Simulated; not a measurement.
# CuF2 (I4/mmm): settings compared

One crystal, CuF2, is run at these levels: PBEsol, PBEsol+U; tasks: band structure.

Program: an electronic-structure code. These are calculated values, not measurements. Logs are shortened: lines on timing, memory, paths and dates and some standing lists are left out, and cuts for length are marked.

## (1) The crystal as given

It takes space group I4/mmm (No. 139, tetragonal). Conventional cell: a = 3.733 Å, b = 3.733 Å, c = 11.934 Å, α = 90.00°, β = 90.00°, γ = 90.00°. Cu (site symmetry 4/mmm) is surrounded by 4 F at 1.87 Å. F (site symmetry mmm) is surrounded by 2 Cu at 1.87 Å.

The cell comes from a database or a generator and needn't be the stable form of this composition.

## (2) Band structure, PBEsol

File input.yaml:

```yaml
crystal:
  lattice:
    - [-1.866399, 1.866399, 5.966931]
    - [1.866399, -1.866399, 5.966931]
    - [1.866399, 1.866399, -5.966931]
  atoms:
    - { symbol: Cu, position: [0.0, 0.0, 0.0] }
    - { symbol: F, position: [0.0, 0.5, 0.5] }
    - { symbol: F, position: [0.5, 0.0, 0.5] }
hamiltonian:
  xc: pbesol
  pseudopotentials: { kind: paw }
kpoints:
  mp_grid: { grid: [10, 10, 10] }
  band_path:
    path:
      - [[0.0, 0.0, 0.0], [-0.5, 0.5, 0.0], [-0.5, 0.5, -0.0489189311], [-0.2744594655, 0.2744594655, -0.2744594655], [0.0, 0.0, 0.0], [0.5, 0.5, -0.5], [0.2744594655, 0.7255405345, -0.7255405345], [0.0, 0.5, -0.5], [-0.25, 0.75, -0.25], [0.0489189311, 0.9510810689, -0.5], [0.5, 0.5, -0.5]]
      - [[-0.5, 0.5, 0.0], [-0.25, 0.75, -0.25]]
    npoints: 14
scf:
  occupations: { method: fermi_dirac, width: 0.05 }
  n_extra_bands: 7
output:
  forces: true
  stress: true
  eigenvalues: true
  fatbands: true
```

Potentials or basis: built-in PAW.

The run is started by

```bash
> dft run input.yaml --threads 2 --pin off --max-ram 5632MiB --backend cpu --events-out ev --progress --plain --runs-dir out
```

Output:

```text
Warning: RAYON_NUM_THREADS=2 ignored (pool sized by the plan → 2); use --threads N
basis.fft_grid_basis auto: the FFT boxes are laid along the combinations [[1, 0, 1], [0, 1, 1], [0, 0, 1]] of the cell's own vectors, 3.733, 3.733 and 6.525 Å long. The dense box has 25×25×45 points. Along the cell's own vectors, as sized, it would have 45×45×45, 3.24 times as many. Of the 16 symmetry operations that the crystal satisfies within crystal.symmetry.tolerance (time reversal apart; of a slab, those that keep its plane) the dense box along the cell's own vectors carries 16, and the one as laid loses 12 of those. basis.fft_grid_basis: typed keeps the cell's own vectors: state it where this run's energies or levels are differenced outside the engine with another run's, or held beside a run that keeps those vectors.
scf.n_extra_bands = 7 over 17 filled bands (N_el = 33.0): the run solves 24 bands
Engine: dft, x86_64-unknown-linux-gnu
Pseudopotentials: kind: paw
Pseudopotential: Cu, paw, valence charge 19, recommended cutoff 420 eV (normal), Cu.paw
Pseudopotential: F, paw, valence charge 7, recommended cutoff 420 eV (normal), F.paw
Functional definition: PBEsol
  exchange = pbesol_x
  correlation = pbesol_c
Crystal: 3 atoms, lattice volume = 83.142 Å³
Basis set: ecut = 420 eV, 1591 PW (Γ), FFT grids on a1+a3, a2+a3, a3, exchange–correlation on 50×50×90 points (8 copies of the dense FFT grid, shifted against one another)
Bands: 24, of which v1, the nominal top of the filled ones, is band 17 counted from 1 (16 counted from 0)
Symmetry: 16 space group operations
Space group: I4/mmm (ITA 139), of the structure as read, at distance tolerance 4.4e-5 Å
k-points: 102 of 1000
Non-local potential: Cu, projectors of the file, l = 0: 3, l = 1: 2, l = 2: 3, l = 3: 1
Non-local potential: F, projectors of the file, l = 0: 2, l = 1: 2, l = 2: 1
PAW form: soft (Blöchl's): semilocal exchange-correlation on the pseudo side does not see the compensation charge
PAW frozen core: Cu, regenerated for the run's functional, and the local potential with it (the file was generated under x = pbe(κ = 0.804, μ = 0.2195149727645171), c = pbe(β = 0.06672455060314922))
PAW frozen core: F, regenerated for the run's functional, and the local potential with it (the file was generated under x = pbe(κ = 0.804, μ = 0.2195149727645171), c = pbe(β = 0.06672455060314922))
PAW one-centre angular grid: Cu, 590 points (default); XC on 64 Gauss nodes
PAW one-centre angular grid: F, 110 points (default); XC on 64 Gauss nodes
Initial density: superposition of atomic densities (neutral atoms: chi_scale 0, normalization atom), corrected by the library's trained network
Initial wavefunctions: pseudopotential atomic-orbital guess
Functional: x = pbesol(κ = 0.804, μ = 0.12345679012345678), c = pbesol(β = 0.046)
SCF iter   1: F=—  HF=-8188.096166 eV  |F-HF|=—  |Δ(HF+E_count)|=         —  Δρ=9.85e-3  dr2=4.05e-2  ethr=1.77e-3  ⟨swp⟩=6.0  Hψ=12371  notcnv=0  defer=46
preconditioner: auto → LDOS  [metal: Δε(μ)=0.069 eV  Ē_g=15.632 eV  σ=0.050 eV  W_gap=0.33  n_scr=20 (ndim 8)  ℏωp=20.4 eV  f_vac=0.575  D(μ)=1.15/eV (n_scr^D=2)  β→1.0]
SCF iter   2: F=—  HF=-8188.113691 eV  |F-HF|=—  |Δ(HF+E_count)|=   1.75e-2  Δρ=1.31e-2  dr2=7.08e-2  ethr=1.23e-4  ⟨swp⟩=2.1  Hψ=5470  notcnv=0  defer=256
SCF iter   3: F=—  HF=-8188.086439 eV  |F-HF|=—  |Δ(HF+E_count)|=   2.73e-2  Δρ=2.04e-3  dr2=1.81e-3  ethr=1.23e-4  ⟨swp⟩=2.0  Hψ=4362  notcnv=0  defer=256
SCF iter   4: F=—  HF=-8188.085810 eV  |F-HF|=—  |Δ(HF+E_count)|=   6.29e-4  Δρ=3.62e-4  dr2=6.06e-5  ethr=5.48e-6  ⟨swp⟩=2.0  Hψ=4078  notcnv=0  defer=256
SCF iter   5: F=—  HF=-8188.085752 eV  |F-HF|=—  |Δ(HF+E_count)|=   5.79e-5  Δρ=1.94e-4  dr2=2.04e-5  ethr=1.84e-7  ⟨swp⟩=2.2  Hψ=2906  notcnv=0  defer=256
SCF iter   6: F=-8188.085753 eV  HF=-8188.085753 eV  |F-HF|=4.19e-7  |Δ(HF+E_count)|=   8.43e-7  Δρ=1.50e-5  dr2=7.79e-8  ethr=3.03e-10  ⟨swp⟩=8.6  Hψ=12980  notcnv=0
SCF 1 converged in 6 iterations: F = -8188.085753 eV  dr2 = 7.79e-8
NSCF: frozen V_eff on 156 k-points
SCF converged after 6 iterations
Free energy (F): -8188.085753 eV
Harris-Foulkes:  -8188.085753 eV  (|F-HF|=4.19e-7)
Internal energy: -8188.076657 eV  (E = F + TS)
E sigma→0 (E₀):  -8188.081205 eV
Entropy (-TS):   -0.009096 eV (-3.032 meV/atom)
Fermi energy:    -1.449875 eV
--- Per-component energies (eV) ---
  E_band       = -832.139024
  E_kinetic    = 705.236274
  E_local      = -10343.702313  (includes V_loc(G=0)·N_el)
  E_nonlocal   = 541.761119
  E_hartree    = 4578.103242
  E_xc         = -242.279518
  E_vxc        = -312.816834  (∫ρ·V_xc dr)
  E_paw        = -2012.785761  (= ΣΔE_a)
  E_vpaw       = -578.849470  (= ΣTr[D̂ρ^β])
  E_aug_tail   = 0.004128  (compensation charges beyond the density's cutoff)
  E_ewald      = -1414.704915
  E_core_change = 0.291087  (= ΣΔE_core)
  E_smearing   = -0.009096  (= −TS)
  E_closure    = -0.000000  (closes the sum)
  Σ components = -8188.085753   (vs F -8188.085753, Δ=0.00e0)
--- Forces (eV/Å), atoms counted from 1 ---
  atom   1  Cu     0.00000000    -0.00000000     0.00000000
  atom   2  F      0.00000000     0.00000000    -0.00000000
  atom   3  F      0.00000000     0.00000000    -0.00000000
  max |Σ_I F_I| component: 1.58e-29 eV/Å
--- Stress (GPa, compression-positive) ---
       -1.853722      -0.000000       0.000000
       -0.000000      -1.853722       0.000000
        0.000000       0.000000      -0.019409
  P = ⅓ Tr σ = -1.2423 GPa (-12.423 kbar)
--- Band table (eV; the first three rows and the last of 102) ---
  k-point 0: bands = ["-112.9401", "-70.7158", "-70.7158", "-69.9715", "-23.9123", "-23.1906", "-6.5600", "-6.5600", "-5.1526", "-4.0677", "-3.8512", "-3.8512", "-3.3897", "-2.9894", "-2.9894", "-2.9051", "-2.7962", "2.3017", "6.2152", "6.7964", "11.0857", "13.1728", "13.5885", "13.5885"]
  k-point 1: bands = ["-112.9401", "-70.7158", "-70.7158", "-69.9715", "-23.8641", "-23.2086", "-6.7673", "-6.6815", "-5.1663", "-4.4204", "-4.2626", "-3.9230", "-3.0252", "-2.8937", "-2.8077", "-2.7413", "-2.4797", "2.6345", "6.2718", "7.0497", "10.9486", "11.5393", "12.5275", "13.2785"]
  k-point 2: bands = ["-112.9401", "-70.7160", "-70.7160", "-69.9715", "-23.7347", "-23.2548", "-7.2894", "-6.9854", "-5.2388", "-5.1963", "-4.6234", "-3.8263", "-2.6824", "-2.6410", "-2.5887", "-2.4805", "-1.6362", "3.4962", "6.3894", "7.7332", "10.2441", "10.7333", "11.2863", "11.9245"]
  k-point 101: bands = ["-112.9401", "-70.7158", "-70.7158", "-69.9715", "-23.9123", "-23.1907", "-6.5603", "-6.5603", "-5.1728", "-4.0667", "-3.8517", "-3.8517", "-3.3897", "-2.9891", "-2.9891", "-2.9051", "-2.7832", "3.0003", "3.9862", "9.9080", "10.6130", "12.3888", "13.2516", "13.2516"]
```

Wall time 21 s (2 threads of Intel Xeon at 2.50GHz (Skylake/Cascade Lake), shared host); peak memory 0.46 GiB.

What came out:

```
Free energy            : -8188.0858 eV
Pressure               : -1.2 GPa
Band gap on the k mesh : none (metal or under the smearing width)
```

Stress tensor (GPa, compression positive):
```
-1.85  0.00  0.00
 0.00 -1.85  0.00
 0.00  0.00 -0.02
```

Levels at the corners of the path, in eV from the Fermi level:
| point | band 13 | band 14 | band 15 | band 16 | band 17 | band 18 | band 19 | band 20 |
| --- | --- | --- | --- | --- | --- | --- | --- | --- |
| Γ | -1.94 | -1.54 | -1.54 | -1.46 | -1.35 | 3.75 | 7.67 | 8.25 |
| X | -1.05 | -0.58 | -0.49 | -0.49 | 1.73 | 7.65 | 8.86 | 9.75 |
| Y | -1.06 | -0.59 | -0.52 | -0.51 | 1.66 | 7.58 | 8.71 | 9.82 |
| S | -1.53 | -1.33 | -0.75 | -0.52 | -0.20 | 6.90 | 6.93 | 8.49 |
| Γ | -1.94 | -1.54 | -1.54 | -1.46 | -1.35 | 3.75 | 7.67 | 8.25 |
| Z | -1.94 | -1.54 | -1.54 | -1.46 | -1.33 | 4.45 | 5.44 | 11.36 |
| S1 | -1.53 | -1.33 | -0.75 | -0.52 | -0.20 | 6.90 | 6.93 | 8.49 |
| N | -1.53 | -1.33 | -0.74 | -0.50 | -0.18 | 6.79 | 7.13 | 8.90 |
| P | -1.05 | -0.58 | -0.49 | -0.49 | 1.73 | 7.65 | 8.85 | 10.07 |
| Y1 | -1.06 | -0.59 | -0.52 | -0.51 | 1.66 | 7.58 | 8.71 | 9.82 |
| Z | -1.94 | -1.54 | -1.54 | -1.46 | -1.33 | 4.45 | 5.44 | 11.36 |
| X | -1.05 | -0.58 | -0.49 | -0.49 | 1.73 | 7.65 | 8.86 | 9.75 |
| P | -1.05 | -0.58 | -0.49 | -0.49 | 1.73 | 7.65 | 8.85 | 10.07 |

Caveat: the pressure holds a Pulay correction of +0.3 GPa for the finite cutoff; an odd number of electrons without spin polarisation forces a metal; a magnetic or distorted state may lie lower; the run has no spin polarisation; semilocal functionals often make such compounds metallic where correlation or magnetic order opens a gap, which also shifts bond lengths; the PAW data sets come from PBE, with cores solved anew for the run's functional, which leaves a small shift of forces and pressure. With open d or f shells a metallic result of PBEsol can be an artefact of self-interaction; +U or a hybrid may open a gap.

## (3) Band structure, PBEsol+U

input.yaml, as its differences from that of step 2:

```diff
@@ -12,2 +12,3 @@
   pseudopotentials: { kind: paw }
+  hubbard: { sites: [{ species: Cu, l: d, u_eff: 1.0 }] }
 kpoints:
@@ -26,2 +27,2 @@
   eigenvalues: true
-  fatbands: true
+  fatbands: false
```

Potentials or basis: built-in PAW.

The run is started by

```bash
> dft run input.yaml --threads 2 --pin off --max-ram 5632MiB --backend cpu --events-out ev --progress --plain --runs-dir out
```

Wall time 27 s (2 threads of Intel Xeon at 2.50GHz (Skylake/Cascade Lake), shared host); peak memory 0.55 GiB.

The run converged. Its results:

```yaml
Free_energy: -8187.8272 eV
Pressure: -1.1 GPa
Band_gap_on_the_k_mesh: none (metal or under the smearing width)
```

Stress tensor (GPa, compression positive):
```
-1.70  0.00  0.00
 0.00 -1.70  0.00
 0.00  0.00 -0.02
```

Levels at the corners of the path, in eV from the Fermi level:
| point | band 13 | band 14 | band 15 | band 16 | band 17 | band 18 | band 19 | band 20 |
| --- | --- | --- | --- | --- | --- | --- | --- | --- |
| Γ | -2.29 | -1.89 | -1.89 | -1.64 | -1.48 | 3.84 | 7.76 | 8.34 |
| X | -1.33 | -0.77 | -0.69 | -0.69 | 1.76 | 7.75 | 8.95 | 9.84 |
| Y | -1.33 | -0.79 | -0.72 | -0.70 | 1.68 | 7.69 | 8.81 | 9.91 |
| S | -1.88 | -1.60 | -0.91 | -0.71 | -0.21 | 6.99 | 7.03 | 8.58 |
| Γ | -2.29 | -1.89 | -1.89 | -1.64 | -1.48 | 3.84 | 7.76 | 8.34 |
| Z | -2.29 | -1.89 | -1.89 | -1.63 | -1.48 | 4.55 | 5.53 | 11.46 |
| S1 | -1.88 | -1.60 | -0.91 | -0.71 | -0.21 | 6.99 | 7.03 | 8.58 |
| N | -1.88 | -1.60 | -0.90 | -0.69 | -0.20 | 6.88 | 7.23 | 9.00 |
| P | -1.33 | -0.77 | -0.69 | -0.69 | 1.76 | 7.75 | 8.94 | 10.17 |
| Y1 | -1.33 | -0.79 | -0.72 | -0.70 | 1.68 | 7.69 | 8.81 | 9.91 |
| Z | -2.29 | -1.89 | -1.89 | -1.63 | -1.48 | 4.55 | 5.53 | 11.46 |
| X | -1.33 | -0.77 | -0.69 | -0.69 | 1.76 | 7.75 | 8.95 | 9.84 |
| P | -1.33 | -0.77 | -0.69 | -0.69 | 1.76 | 7.75 | 8.94 | 10.17 |

Eigenvalues of the final occupation matrices:
```tsv
site	spin	trace	eigenvalues
site 1	1	4.65	0.69 0.97 0.99 1.00 1.00
```

Caveat: the pressure holds a Pulay correction of +0.3 GPa for the finite cutoff; an odd number of electrons without spin polarisation forces a metal; a magnetic or distorted state may lie lower; the run has no spin polarisation; U without spin polarisation on a metal has little footing; the PAW data sets come from PBE, with cores solved anew for the run's functional, which leaves a small shift of forces and pressure.
